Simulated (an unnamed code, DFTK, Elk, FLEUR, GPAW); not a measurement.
# Equation of state of Li2S under PBEsol

The structure is cubic, space group Fm-3m (No. 225). Conventional cell: a = 5.689 Å, b = 5.689 Å, c = 5.689 Å, α = 90.00°, β = 90.00°, γ = 90.00°. S (site symmetry m-3m) has 8 Li at 2.46 Å as nearest neighbours. Around Li (site symmetry -43m) lie 4 S at 2.46 Å.

The cell was scaled at fixed shape and fractions and run with GPAW, PAW data sets generated for this functional, cutoff 800 eV; PBEsol, k mesh 8 × 8 × 8 on the cell of 3 atoms, fermi-dirac occupations of 0.05 eV, no spin polarisation, no spin-orbit coupling. Energies are those that the program minimises, any entropy of the smearing included.

| V (Å³/atom) | energy over the lowest row (meV/atom) |
| --- | --- |
| 14.4230 | 4.763 |
| 14.7298 | 1.449 |
| 15.0367 | 0.000 |
| 15.3436 | ? |
| 15.6504 | 2.011 |
| 15.9573 | 5.168 |
| 16.2642 | 9.582 |

Problem. Fit the third-order Birch-Murnaghan form, give V0, B0 and B′, and predict the energy left open.

Solution. With y = (V0/V)^(2/3), E = E0 + (9 V0 B0/16) [(y - 1)³ B′ + (y - 1)² (6 - 4y)]. Least squares through the rows shown give V0 = 15.1433 Å³/atom, E0 = -0.099 meV, B0 = 42.02 GPa (1 eV/Å³ = 160.218 GPa) and B′ = 3.89, with a largest miss of 0.002 meV. At V = 15.3436 the form with these constants gives 0.241 meV; the run gave 0.241 meV an atom. Other set-ups at this level, from all their volumes (Å³/atom, GPa): DFTK, PseudoDojo SR PBEsol 0.4.1 standard (PBEsol): V0 15.070, B0 42.17; Elk, all-electron APW+lo, large basis: V0 15.061, B0 42.12; FLEUR, all-electron, FLAPW: V0 15.060, B0 42.09; the unnamed code, all-electron LAPW, scalar-relativistic: V0 15.060, B0 42.11.

Wall time with 3 atoms in the input: PBEsol equation of state in the unnamed code, 5.2 s on 2 threads. Time covers all that its run computed. The hosts were shared, and the unnamed code was a development build.
